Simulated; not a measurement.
Runs of the program on MnIr. Symmetry: P4/mmm, No. 123, tetragonal system. The conventional cell has a = 2.726 Å, b = 2.726 Å, c = 3.643 Å, α = 90.00°, β = 90.00°, γ = 90.00°. Ir (site symmetry 4/mmm) is surrounded by 8 Mn at 2.65 Å and 4 Ir at 2.73 Å. Mn (site symmetry 4/mmm) is surrounded by 8 Ir at 2.65 Å and 4 Mn at 2.73 Å.

```tsv
task	level	spin	cell	k mesh	points for each segment of the path	gap on the mesh (eV)	pressure (GPa)	moment (μB)	relaxed volume (Å³/atom)
band structure	HSE03	collinear, ferromagnetic start	as given	5 × 5 × 4	4	none	14.3	3.58	-
relaxation of cell and atoms	HSE06	collinear, ferromagnetic start	relaxed	5 × 5 × 4	-	none	0.0	3.50	(b)
single point	HSE06	non-collinear, ferromagnetic start, SOC	as given	4 × 4 × 3	-	none	(a)	-	-
single point	PBE0	collinear, ferromagnetic start	as given	5 × 5 × 4	-	none	14.0	3.50	-
single point	B3LYP	collinear, ferromagnetic start	as given	5 × 5 × 4	-	none	17.2	3.18	-
relaxation of cell and atoms	PBEsol0	collinear, ferromagnetic start	relaxed	5 × 5 × 4	-	none	0.0	3.50	(c)
single point	PBEsol0	collinear, ferromagnetic start	as given	5 × 5 × 4	-	none	7.3	3.50	-
band structure	HSE06	collinear, ferromagnetic start	as given	5 × 5 × 4	4	none	14.0	3.58	-
single point	PBE0	non-collinear, ferromagnetic start, SOC	as given	4 × 4 × 3	-	none	11.6	-	-
```

Alike in all rows: potentials or basis built-in PAW; cutoff (eV) 420; smearing fermi-dirac 0.05 eV; the mesh is coarse, so values aren't converged.

Problem. Estimate the missing entries.

Solution. (a) 13.0; (b) 14.15; (c) 13.73.

Caveats: all runs use coarse meshes; the magnetic or orbital state may not be the lowest; the PAW data sets come from PBE, with cores solved anew for the run's functional, which leaves a small shift of forces and pressure; the thresholds are loose for stress (some runs); the starting moments weren't kept (some runs); spin-orbit coupling is left out, which moves the levels of the heavy elements (some runs); the plane-wave basis is chosen anew once the cell has moved, so the energies of steps on either side of that aren't comparable (some runs); moments are unreliable in this version under spin-orbit coupling with a hybrid or U, so they aren't listed (some runs).

A k mesh can miss the band edges, and rows without SOC leave out spin-orbit coupling on Ir.

A gap of «none» marks a metal or a gap under the smearing width.

Time and hardware: 9 timed runs behind this (inputs of 2 atoms) took 47 s to 5.3 min of wall time each (median 1.7 min), on 2 threads of various AMD EPYC and Arm Neoverse processors, plus one NVIDIA H100 GPU for 7 of the runs. For example: HSE03 band structure, 47 s on one NVIDIA H100 GPU, with 2 threads; HSE06 single point with spin-orbit coupling, 70 s on one NVIDIA H100 GPU, with 2 threads; PBEsol0 single point, 80 s on 2 threads; PBE0 single point, 1.8 min on one NVIDIA H100 GPU, with 2 threads; HSE06 band structure, 2.5 min on 2 threads; HSE06 cell relaxation, 5.3 min on one NVIDIA H100 GPU, with 2 threads. Each time covers all that its run computed. The hosts were shared, and the program was a development build.
